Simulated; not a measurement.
# Debugging a calculation of HgTe

The input below was meant for crystalline HgTe, with PBEsol, plane waves and PAW.

```yaml
crystal:
  lattice:
    - [4.6554375016, 0.0, 0.0]
    - [-2.3277187508, 4.0317271421, 0.0]
    - [0.0, 0.0, 10.42318864]
  atoms:
    - { symbol: Hg, position: [0.31614153, 0.31614153, 0.0] }
    - { symbol: Hg, position: [0.0, 0.68385847, 0.6666666667] }
    - { symbol: Hg, position: [0.68385847, 0.0, 0.3333333333] }
    - { symbol: Te, position: [0.48557095, 0.48557095, 0.5] }
    - { symbol: Te, position: [0.0, 0.51442905, 0.1666666667] }
    - { symbol: Te, position: [0.51442905, 0.0, 0.8333333333] }
basis:
  ecutwfc: 130
kpoints:
  mp_grid: { grid: [6, 6, 4] }
hamiltonian:
  xc: pbesol
scf:
  occupations: { method: gaussian, width: 0.02 }
  max_iter: 65
output:
  forces: true
  stress: true
  eigenvalues: true
```

Command:

```bash
dft run input.yaml --threads 1 --pin off --max-ram 2560MiB --backend cpu --events-out ev --progress --plain --runs-dir out
```

Output, shortened (HF is the Harris–Foulkes energy, dr2 the density residual in eV):

```text
Pseudopotential: Hg, paw, valence charge 20, recommended cutoff 420 eV (normal)
Pseudopotential: Te, paw, valence charge 16, recommended cutoff 420 eV (normal)
Crystal: 6 atoms, lattice volume = 195.638 Å³
Basis set: ecut = 130 eV, 661 PW (Γ), exchange–correlation on 36×36×80 points (8 copies of the dense FFT grid, shifted against one another)
Bands: 65, of which v1, the nominal top of the filled ones, is band 54 counted from 1 (53 counted from 0)
Symmetry: 6 space group operations
Space group: P3121 (ITA 152), of the structure as read, at distance tolerance 5.8e-5 Å
k-points: 24 of 144 (time reversal used)
PAW frozen core: Hg, regenerated for the run's functional, and the local potential with it (the file was generated under x = pbe(κ = 0.804, μ = 0.2195), c = pbe(β = 0.0667))
PAW frozen core: Te, regenerated for the run's functional, and the local potential with it (the file was generated under x = pbe(κ = 0.804, μ = 0.2195), c = pbe(β = 0.0667))
Initial density: superposition of atomic densities, corrected by the library's trained network
SCF iter   1: HF=-61223.940807 eV  Δρ=4.32e-1  dr2=2.69e2
SCF iter   2: HF=-61089.742393 eV  Δρ=2.08e-1  dr2=5.15e1
SCF iter   3: HF=-61055.962067 eV  Δρ=2.86e-2  dr2=9.71e-1
automatic band count: iteration 3 solves 63 bands in place of 65: the levels show a gap, and the empty bands left out lie too high to hold charge; the band table lists the bands solved (type scf.n_extra_bands for more)
SCF iter   4: HF=-61055.610032 eV  Δρ=3.99e-3  dr2=3.73e-2
automatic band count: iteration 4 solves 62 bands in place of 63: the levels show a gap, and the empty bands left out lie too high to hold charge; the band table lists the bands solved (type scf.n_extra_bands for more)
   ...
SCF iter   7: HF=-61055.608940 eV  Δρ=4.82e-5  dr2=6.56e-6
SCF iter   8: HF=-61055.608722 eV  Δρ=1.34e-5  dr2=7.03e-7
SCF iter   9: F=-61055.608722 eV  HF=-61055.608722 eV  Δρ=3.95e-6  dr2=5.15e-8
SCF 1 converged in 9 iterations: F = -61055.608722 eV  dr2 = 5.15e-8
SCF converged after 9 iterations
Free energy (F): -61055.608722 eV
E sigma→0 (E₀):  -61055.608722 eV
Fermi energy:    8.705739 eV
--- Forces (eV/Å), atoms counted from 1 ---
  atom   1  Hg     0.17850795     0.30918483     0.00000000
  atom   2  Hg     0.17850795    -0.30918483     0.00000000
  atom   3  Hg    -0.35701589    -0.00000000    -0.00000000
  atom   4  Te    -1.78366126    -3.08939192    -0.00000000
  atom   5  Te    -1.78366126     3.08939192    -0.00000000
  atom   6  Te     3.56732252     0.00000000     0.00000000
--- Stress (GPa, compression-positive) ---
       -4.886296       0.000000      -0.000000
        0.000000      -4.886296      -0.000000
       -0.000000       0.000000      -2.207313
  P = ⅓ Tr σ = -3.9933 GPa (-39.933 kbar)
```

Problem. The run converged, but its numbers aren't those of the intended crystal and state. Why?

Solution. The fault is a cutoff far under the potentials' need. The plane waves can't represent the pseudo-wavefunctions. The cure is the recommended cutoff.

Fix (which also takes the iteration limit of the reference run):

```diff
 basis:
-  ecutwfc: 130
+  ecutwfc: 420
 scf:
-  max_iter: 65
```

The mended run converges, with a largest force of 0.032 eV/Å, a gap on the mesh of 0.61 eV. The faulty run's energy lay 109 eV per atom higher.

Time of the mended run: 34 s on 1 thread of Intel(R) Xeon(R) Platinum 8259CL CPU @ 2.50GHz (Skylake/Cascade Lake), on a shared host, peak memory 0.57 GiB.

This form isn't the usual stable structure of the compound.